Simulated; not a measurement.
# Light or heavy electrons for an n-channel?

Plane-wave DFT, PBE, scalar-relativistic PAW potentials, cutoff 420 eV, no spin-orbit coupling; no spin polarisation. Relaxed crystals whose conduction band edge is a single valley at Γ; masses by central differences along the Cartesian axes of the standard setting.

| crystal | gap (eV) | gap kind | m_x | m_y | m_z (mₑ) |
| --- | --- | --- | --- | --- | --- |
| TiO₂ (P4_2/mnm) | 1.86 | direct | 1.16 | 1.16 | 0.577 |
| Na₂S (Fm-3m) | 2.45 | direct | 0.288 | 0.288 | 0.288 |
| Ga₂Se₃ (Cc) | 1.04 | direct | 0.16 | 0.162 | 0.124 |
| Si₃N₄ (P6_3/m) | 4.25 | indirect | 1.46 | 1.46 | 0.218 |

Task: Take a film 7 nm thick, normal along z, current along x, at 300 K. Work out the injection velocity, the density-of-states capacitance and the confinement shift.

Result: For a non-degenerate gas v_T = √(2k_BT/πm_x) = 5.38×10⁶ cm/s ÷ √(m_x/mₑ); one valley with both spins has C_Q = e²√(m_x m_y)/πħ² = 66.9 μF/cm² × √(m_x m_y)/mₑ; hard walls lift the first subband by ħ²π²/(2m_z t²) = 376 meV nm² ÷ (t² m_z/mₑ).
| crystal | v_T (10⁷ cm/s) | C_Q (μF/cm²) | shift (meV) |
| --- | --- | --- | --- |
| TiO₂ (P4_2/mnm) | 0.50 | 77.6 | 13 |
| Na₂S (Fm-3m) | 1.00 | 19.3 | 27 |
| Ga₂Se₃ (Cc) | 1.34 | 10.8 | 62 |
| Si₃N₄ (P6_3/m) | 0.45 | 97.7 | 35 |

Task: With a gate oxide of 1 nm equivalent thickness (3.45 μF/cm²), which gives the most current per gate overdrive in the ballistic limit?

Result: The gate capacitance is the series value C_G = 1/(1/C_ox + 1/C_Q), and the current goes as C_G v_T: Ga₂Se₃ (Cc) 1.00, Na₂S (Fm-3m) 0.83, TiO₂ (P4_2/mnm) 0.47, Si₃N₄ (P6_3/m) 0.42 (relative). For an isotropic mass C_G v_T peaks where C_Q = C_ox, at about 0.05 mₑ. The lightest mass wins here, since its C_Q of 10.8 μF/cm² costs less than its speed gains. C_Q is the degenerate value and v_T the non-degenerate one; at high drain bias only forward-going states fill, which halves C_Q, while degeneracy raises the velocity, so values within about 10 % of each other aren't ranked. Scattering and the charge centroid are left out, and so are side valleys, which confinement lifts less and can make the lowest. Members with gaps over 3 eV here are hard to dope and contact. Compounds of alkali metals are ruled out in practice, since their ions drift in the gate field. In oxides whose conduction band is of d states, electrons tend to self-trap as polarons, and the band mass says little. Where the shift is under 25 meV (TiO₂ (P4_2/mnm)) higher subbands (the second lies three shifts above the first) fill in part at 300 K, so C_Q is larger than given. Semilocal functionals give gaps too small and so, as a rule, masses too light.

Cost: about 21 core-minutes for the runs cited, on Arm Neoverse V2, Arm Neoverse V1, Intel Xeon Platinum 8488C (Sapphire Rapids) and other processors (shared hosts).